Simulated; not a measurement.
# PbO (Litharge) (P4/nmm): convergence with k mesh

Aim: find how far k mesh must go before the results for PbO (Litharge) settle, at HSE06. This setting moves, with any that are tied to it; all else stays.

Everything below comes from runs of the program. Logs are shortened: lines on timing, memory, paths and dates and some standing lists are left out, and cuts for length are marked.

**1. Starting point**

The structure is tetragonal, space group P4/nmm (No. 129). The conventional cell has a = 3.990 Å, b = 3.990 Å, c = 5.010 Å, α = 90.00°, β = 90.00°, γ = 90.00°. Pb (site symmetry 4mm) is surrounded by 4 O at 2.33 Å. O (site symmetry -4m2) has 4 Pb at 2.33 Å as nearest neighbours.

**2. With k mesh 2 × 2 × 2**

Input file input.yaml:

```yaml
crystal:
  lattice:
    - [3.99, 0.0, 0.0]
    - [0.0, 3.99, 0.0]
    - [0.0, 0.0, 5.01]
  atoms:
    - { symbol: Pb, position: [0.5, 0.0, 0.76] }
    - { symbol: Pb, position: [0.0, 0.5, 0.24] }
    - { symbol: O, position: [0.5, 0.5, 0.0] }
    - { symbol: O, position: [0.0, 0.0, 0.0] }
hamiltonian:
  xc: hse06
  pseudopotentials: { kind: paw }
kpoints:
  mp_grid: { grid: [2, 2, 2] }
scf:
  occupations: { method: gaussian, width: 0.05 }
output:
  forces: true
  stress: true
  eigenvalues: true
```

Potentials or basis: built-in PAW.

The run is started by

```console
$ dft run input.yaml --threads 2 --pin off --max-ram 5632MiB --backend cpu --events-out ev --progress --plain --runs-dir out
```

The program printed:

```text
Warning: output.stress: scf.convergence.dr2_threshold = 1e-7 eV (the SCF's general default) is looser than the 4e-10 eV advised for a printed stress (1e-10 eV for each atom of the cell: 4). What an SCF threshold leaves in a stress goes as its square root, and in the free energy as the threshold itself, and one threshold admits the most on a small cell: of the crystals measured, under no hybrid functional and no lock of the moments, on runs that ended without the residual-converged pass, on stresses that held no estimate of that error, the worst erred by over 100 MPa in a component at 1e-7 eV an atom and by under 5 at 1e-10. Set scf.convergence.dr2_threshold to 4e-10 eV or tighter. The threshold is an SCF's pass mark: one that does not reach it within its budget of iterations ends unconverged, or closes short of it on a stop that the run arms, and scf.convergence.dr2_threshold's page says what that costs each kind of run
Warning: output.stress: scf.exx.energy_threshold = 1e-6 eV is looser than the 4e-8 eV advised for a stress under a hybrid functional (1e-8 eV for each atom of the cell: 4). Every SCF of the exchange loop can meet its threshold on dr2 while the loop round them stops early: no threshold on dr2 bounds what that leaves in the stress. Set scf.exx.energy_threshold to 4e-8 eV or tighter. The threshold is the loop's pass mark: a loop that does not reach it within its budget of cycles ends unconverged, and scf.exx.energy_threshold's page has the law
Warning: RAYON_NUM_THREADS=2 ignored (pool sized by the plan → 2); use --threads N
exact exchange: scf.exx.singularity resolves to wigner_seitz, which cuts the screened interaction at the faces of the exchange supercell's Wigner-Seitz cell, so that each pair interacts once, at the shortest of its separations (the periodic images that this leaves out come, for a point-like exchange hole, to about 0.038 eV on a filled level). The cut falls within the interaction's reach, and what an exchange supercell this small leaves in the energy, the band gaps and, where it is computed, the pressure is not bounded here. The exchange supercell (the smallest cell that an SCF of this deck is solved on times the 2×2×2 mesh of the exchange sum) has its nearest image at L = 7.98 Å, 1.66 times the interaction's range 1/ω = 4.81 Å. A denser mesh of the exchange sum (kpoints.mp_grid; where a k-mesh is refused, the cell repeated along its short axes), shrinks what is left. The k-mesh (kpoints.mp_grid) can leave an error of its own, as it does under a semilocal functional: two runs of this structure under PBE, one on that k-mesh and one on a denser one or on the cell repeated (per cell), show about how large it is in the energy; in a metal the hybrid's can be larger than they show. Converge the k-mesh under the hybrid itself. See scf.exx.q_mesh
Engine: dft, x86_64-unknown-linux-gnu
Pseudopotentials: kind: paw
Pseudopotential: Pb, paw, valence charge 14, recommended cutoff 420 eV (normal), Pb.paw
Pseudopotential: O, paw, valence charge 6, recommended cutoff 420 eV (normal), O.paw
Functional definition: HSE06
  parameter a = 0.25
  parameter omega = 0.11/bohr
  exchange = pbe_x - a*pbe_x_sr(omega) + a*exact_x_sr(omega)
  correlation = pbe_c
Crystal: 4 atoms, lattice volume = 79.760 Å³
Basis set: ecut = 420 eV, 1569 PW (Γ), exchange–correlation on 54×54×72 points (8 copies of the dense FFT grid, shifted against one another)
Bands: 24, of which v1, the nominal top of the filled ones, is band 20 counted from 1 (19 counted from 0)
Symmetry: 16 space group operations
Space group: P4/nmm (ITA 129), of the structure as read, at distance tolerance 4.3e-5 Å
k-points: 6 of 8
Non-local potential: Pb, projectors of the file, l = 0: 2, l = 1: 2, l = 2: 2, l = 3: 2
Non-local potential: O, projectors of the file, l = 0: 2, l = 1: 2, l = 2: 1
PAW form: soft (Blöchl's): semilocal exchange-correlation on the pseudo side does not see the compensation charge
PAW frozen core: Pb, regenerated for the run's functional, and the local potential with it (the file was generated under x = pbe(κ = 0.804, μ = 0.2195149727645171), c = pbe(β = 0.06672455060314922))
PAW frozen core: O, regenerated for the run's functional, and the local potential with it (the file was generated under x = pbe(κ = 0.804, μ = 0.2195149727645171), c = pbe(β = 0.06672455060314922))
PAW one-centre angular grid: Pb, 590 points (default); XC on 64 Gauss nodes
PAW one-centre angular grid: O, 110 points (default); XC on 96 Gauss nodes
[... 44 lines left out ...]
SCF iter   2: F=-24953.609629 eV  HF=-24953.609629 eV  |F-HF|=2.55e-11  |Δ(HF+E_count)|=  5.09e-10  Δρ=4.44e-7  dr2=1.29e-10  ethr=1.26e-11  ⟨swp⟩=4.2  Hψ=354  notcnv=0
SCF 4 converged in 2 iterations: F = -24953.609629 eV  dr2 = 1.29e-10
  Residual-converged pass: ⟨swp⟩=4.0  Hψ=411  notcnv=0  max |occ|·‖R‖ = 2.8e-7 eV (tolerance 3.0e-7 eV)  dr2=1.28e-10  dr2_onsite=9.14e-12  max |Δocc| = 1.2e-151
hybrid outer 3: dexx = +5.398e-10 eV, tail = 2.90e-10 eV, Δε = 9.46e-5 eV (about 1.29e-5 eV left of the loop's levels), ΔF = 2.62e-4 eV/Å (tail 4.49e-4)
hybrid SCF converged: 3 outer / 15 inner (+4 warm-up), last move |dexx| = 5.40e-10 eV, tail = 2.90e-10 eV
Stability not checked: this state was not tested for a lower state beside it, because the functional holds exact exchange (a hybrid, or Hartree-Fock), whose exchange loop this test does not read (fock_operator; see scf.lower_state_search)
Free energy (F): -24953.609629 eV
Frozen-core exchange: fock
Harris-Foulkes:  -24953.609629 eV  (|F-HF|=2.55e-11)
Internal energy: -24953.609629 eV  (E = F + TS)
E sigma→0 (E₀):  -24953.609629 eV
Fermi energy:    8.871970 eV
--- Per-component energies (eV) ---
  E_band       = -173.070525
  E_kinetic    = 928.196756
  E_local      = -3097.205857  (includes V_loc(G=0)·N_el)
  E_nonlocal   = 796.205056
  E_hartree    = 1236.478397
  E_xc         = -468.572177
  E_vxc        = -360.006087  (∫ρ·V_xc dr)
  E_exx        = -101.320351  (= α·E_x^exact, valence–valence)
  E_paw        = -21157.634779  (= ΣΔE_a)
  E_vpaw       = -710.581360  (= ΣTr[D̂ρ^β])
  E_aug_tail   = 0.004790  (compensation charges beyond the density's cutoff)
  E_ewald      = -3090.369968
  E_core_change = 0.608504  (= ΣΔE_core)
  E_smearing   = -0.000000  (= −TS)
  E_closure    = 0.000001  (closes the sum)
  Σ components = -24953.609629   (vs F -24953.609629, Δ=-3.64e-12)
--- Forces (eV/Å), atoms counted from 1 ---
  atom   1  Pb     0.00000000     0.00000000     0.71183002
  atom   2  Pb     0.00000000     0.00000000    -0.71183002
  atom   3  O     -0.00000000     0.00000000    -0.00000000
  atom   4  O     -0.00000000     0.00000000     0.00000000
  max |Σ_I F_I| component: 4.96e-24 eV/Å
--- Stress (GPa, compression-positive) ---
       -0.987258       0.000000       0.000000
        0.000000      -0.987258       0.000000
        0.000000       0.000000      -1.748154
  P = ⅓ Tr σ = -1.2409 GPa (-12.409 kbar)
--- Band table (eV; the first three rows and the last of 6) ---
  k-point 0: bands = ["-12.3596", "-11.7517", "-9.6514", "-9.6514", "-9.5992", "-9.5695", "-9.4854", "-9.4195", "-9.4195", "-9.4022", "-9.3898", "-8.1445", "0.2600", "0.7379", "3.1243", "3.1243", "5.8053", "5.8932", "5.8932", "7.9711", "11.2684", "14.4373", "14.4373", "14.5348"]
  k-point 1: bands = ["-12.3351", "-11.7347", "-9.6348", "-9.5875", "-9.5875", "-9.5154", "-9.4928", "-9.4928", "-9.4510", "-9.4285", "-9.4244", "-8.1277", "-1.4030", "3.2825", "3.2825", "3.5853", "5.7523", "5.8716", "5.8716", "6.7357", "10.8531", "12.7337", "12.7337", "12.9834"]
  k-point 2: bands = ["-11.9847", "-11.9847", "-9.5620", "-9.5620", "-9.5529", "-9.5529", "-9.4466", "-9.4466", "-9.4415", "-9.4415", "-8.7970", "-8.7970", "0.2044", "0.2044", "4.2815", "4.2815", "4.4557", "4.4557", "6.0463", "6.0463", "12.1876", "12.1876", "15.6361", "15.6361"]
  k-point 5: bands = ["-11.9511", "-11.9511", "-9.5123", "-9.5123", "-9.4870", "-9.4870", "-9.4818", "-9.4818", "-9.4243", "-9.4243", "-8.5921", "-8.5921", "-0.8072", "-0.8072", "3.5665", "3.5665", "5.4543", "5.4543", "6.5680", "6.5680", "12.1211", "12.1211", "13.7151", "13.7151"]
```

Run time: 31 s. Hardware: 2 threads of Intel Xeon at 2.50GHz (Skylake/Cascade Lake), shared host; peak memory 0.58 GiB.

What came out:

```yaml
Free_energy: -24953.6096 eV
Pressure: -1.2 GPa
Largest_force: 0.712 eV/Å
Band_gap_on_the_k_mesh: 1.80 eV, indirect (least direct gap 3.21 eV)
```

**3. With k mesh 3 × 3 × 2**

input.yaml: that of step 2 with these lines changed.

```diff
@@ -14,3 +14,3 @@
 kpoints:
-  mp_grid: { grid: [2, 2, 2] }
+  mp_grid: { grid: [3, 3, 2] }
 scf:
```

Potentials or basis: built-in PAW.

The run is started by

```console
$ dft run input.yaml --threads 2 --pin off --max-ram 5632MiB --backend cpu --events-out ev --progress --plain --runs-dir out
```

Run time: 46 s. Hardware: 2 threads of Intel Xeon at 2.50GHz (Skylake/Cascade Lake), shared host; peak memory 0.66 GiB.

Results:

```
Free energy            : -24953.5806 eV
Pressure               : -0.9 GPa
Largest force          : 0.613 eV/Å
Band gap on the k mesh : 2.86 eV, indirect (least direct gap 3.29 eV)
```

**4. With k mesh 3 × 3 × 3**

input.yaml: that of step 3 with these lines changed.

```diff
@@ -14,3 +14,3 @@
 kpoints:
-  mp_grid: { grid: [3, 3, 2] }
+  mp_grid: { grid: [3, 3, 3] }
 scf:
```

The run is started by

```console
$ dft run input.yaml --threads 2 --pin off --max-ram 5632MiB --backend cpu --events-out ev --progress --plain --runs-dir out
```

Run time: 49 s. Hardware: 2 threads of Intel Xeon at 2.50GHz (Skylake/Cascade Lake), shared host; peak memory 0.72 GiB.

What came out:

```yaml
Free_energy: -24953.5820 eV
Pressure: -0.9 GPa
Largest_force: 0.606 eV/Å
Band_gap_on_the_k_mesh: 2.86 eV, indirect (least direct gap 3.29 eV)
```

**5. With k mesh 4 × 4 × 3**

input.yaml: that of step 4 with these lines changed.

```diff
@@ -14,3 +14,3 @@
 kpoints:
-  mp_grid: { grid: [3, 3, 3] }
+  mp_grid: { grid: [4, 4, 3] }
 scf:
```

The run is started by

```console
$ dft run input.yaml --threads 2 --pin off --max-ram 5632MiB --backend cpu --events-out ev --progress --plain --runs-dir out
```

Run time: 68 s. Hardware: 2 threads of Intel Xeon at 2.50GHz (Skylake/Cascade Lake), shared host; peak memory 1.1 GiB.

What came out:

```yaml
Free_energy: -24953.5742 eV
Pressure: -0.9 GPa
Largest_force: 0.647 eV/Å
Band_gap_on_the_k_mesh: 1.81 eV, indirect (least direct gap 3.21 eV)
```

**6. With k mesh 5 × 5 × 4**

input.yaml: that of step 5 with these lines changed.

```diff
@@ -14,3 +14,3 @@
 kpoints:
-  mp_grid: { grid: [4, 4, 3] }
+  mp_grid: { grid: [5, 5, 4] }
 scf:
```

Potentials or basis: built-in PAW.

The run is started by

```console
$ dft run input.yaml --threads 2 --pin off --max-ram 5632MiB --backend cpu --events-out ev --progress --plain --runs-dir out
```

Run time: 1.9 min. Hardware: 2 threads of Intel Xeon at 2.50GHz (Skylake/Cascade Lake), shared host; peak memory 1.6 GiB.

It converged, with:

| Quantity | Value |
| --- | --- |
| Free energy | -24953.5771 eV |
| Pressure | -0.9 GPa |
| Largest force | 0.647 eV/Å |
| Band gap on the k mesh | 2.25 eV, indirect (least direct gap 3.29 eV) |

**7. With k mesh 6 × 6 × 5**

input.yaml: that of step 6 with these lines changed.

```diff
@@ -14,3 +14,3 @@
 kpoints:
-  mp_grid: { grid: [5, 5, 4] }
+  mp_grid: { grid: [6, 6, 5] }
 scf:
```

The run is started by

```console
$ dft run input.yaml --threads 2 --pin off --max-ram 5632MiB --backend cpu --events-out ev --progress --plain --runs-dir out
```

Run time: 3.1 min. Hardware: 2 threads of Intel Xeon at 2.50GHz (Skylake/Cascade Lake), shared host; peak memory 2.6 GiB.

Results (log left out):

- Free energy: -24953.5772 eV
- Pressure: -0.9 GPa
- Largest force: 0.647 eV/Å
- Band gap on the k mesh: 1.81 eV, indirect (least direct gap 3.21 eV)

**8. With k mesh 8 × 8 × 6**

input.yaml: that of step 7 with these lines changed.

```diff
@@ -14,3 +14,3 @@
 kpoints:
-  mp_grid: { grid: [6, 6, 5] }
+  mp_grid: { grid: [8, 8, 6] }
 scf:
```

The run is started by

```console
$ dft run input.yaml --threads 2 --pin off --max-ram 5632MiB --backend cpu --events-out ev --progress --plain --runs-dir out
```

Run time: 6 min. Hardware: 2 threads of Intel Xeon at 2.50GHz (Skylake/Cascade Lake), shared host; peak memory 4.8 GiB.

Results (log left out):

| Property | Result |
| --- | --- |
| Free energy | -24953.5772 eV |
| Pressure | -0.9 GPa |
| Largest force | 0.647 eV/Å |
| Band gap on the k mesh | 1.81 eV, indirect (least direct gap 3.21 eV) |

**9. With k mesh 9 × 9 × 7**

input.yaml: that of step 8 with these lines changed.

```diff
@@ -14,3 +14,3 @@
 kpoints:
-  mp_grid: { grid: [8, 8, 6] }
+  mp_grid: { grid: [9, 9, 7] }
 scf:
```

Potentials or basis: built-in PAW.

The run is started by

```console
$ dft run input.yaml --threads 2 --pin off --max-ram 5632MiB --backend cpu --events-out ev --progress --plain --runs-dir out
```

It took 9.6 min on 2 threads of Intel Xeon at 2.50GHz (Skylake/Cascade Lake), shared host; peak memory 4.3 GiB.

The run converged. Its results:

```yaml
Free_energy: -24953.5772 eV
Pressure: -0.9 GPa
Largest_force: 0.647 eV/Å
Band_gap_on_the_k_mesh: 1.96 eV, indirect (least direct gap 3.27 eV)
```

**10. With k mesh 11 × 11 × 9**

input.yaml: that of step 9 with these lines changed.

```diff
@@ -14,3 +14,3 @@
 kpoints:
-  mp_grid: { grid: [9, 9, 7] }
+  mp_grid: { grid: [11, 11, 9] }
 scf:
```

The run is started by

```console
$ dft run input.yaml --threads 2 --pin off --max-ram 5632MiB --backend cpu --events-out ev --progress --plain --runs-dir out
```

It took 11 min on 2 threads of Intel Xeon at 2.50GHz (Skylake/Cascade Lake), shared host.

The run was cut off at its time limit.

**11. Summary**

```tsv
k mesh	energy less the tightest run, at zero smearing (meV/atom)	pressure (GPa)	largest force (eV/Å)	gap on the mesh (eV)	SCF cycles	CPU time (s)	peak memory (GiB)
2 × 2 × 2	-8.11	-1.24	0.712	1.803	19	35	0.58
3 × 3 × 2	-0.85	-0.90	0.613	2.858	19	48	0.66
3 × 3 × 3	-1.20	-0.94	0.606	2.856	20	60	0.72
4 × 4 × 3	0.75	-0.85	0.647	1.805	18	98	1.1
5 × 5 × 4	0.03	-0.87	0.647	2.255	17	180	1.6
6 × 6 × 5	0.01	-0.87	0.647	1.806	17	320	2.6
8 × 8 × 6	-0.01	-0.87	0.647	1.806	17	660	4.8
9 × 9 × 7	0.00	-0.87	0.647	1.959	17	1100	4.3
11 × 11 × 9	timed out after 680 s	-	-	-	-	-	-
```

Against the tightest run, the energy stays within 1 meV/atom from 4 × 4 × 3 on; the pressure stays within 0.1 GPa from 3 × 3 × 2 on; the largest force stays within 0.005 eV/Å from 4 × 4 × 3 on. Not settled before the last step: the gap on the mesh (to 0.01 eV). Meshes of other sizes hit other points, so gaps and Fermi surfaces needn't settle smoothly. The tightest run that finished is the yardstick and may itself not be fully converged.

Caveats: odd divisions of the mesh miss points on the zone boundary, where band edges often lie, so the gap on the mesh can be too wide; spin-orbit coupling is left out, which as a rule narrows the gap of such compounds by several tenths of an eV; the PAW data sets come from PBE, with cores solved anew for the run's functional, which leaves a small shift of forces and pressure; the thresholds are loose for stress.
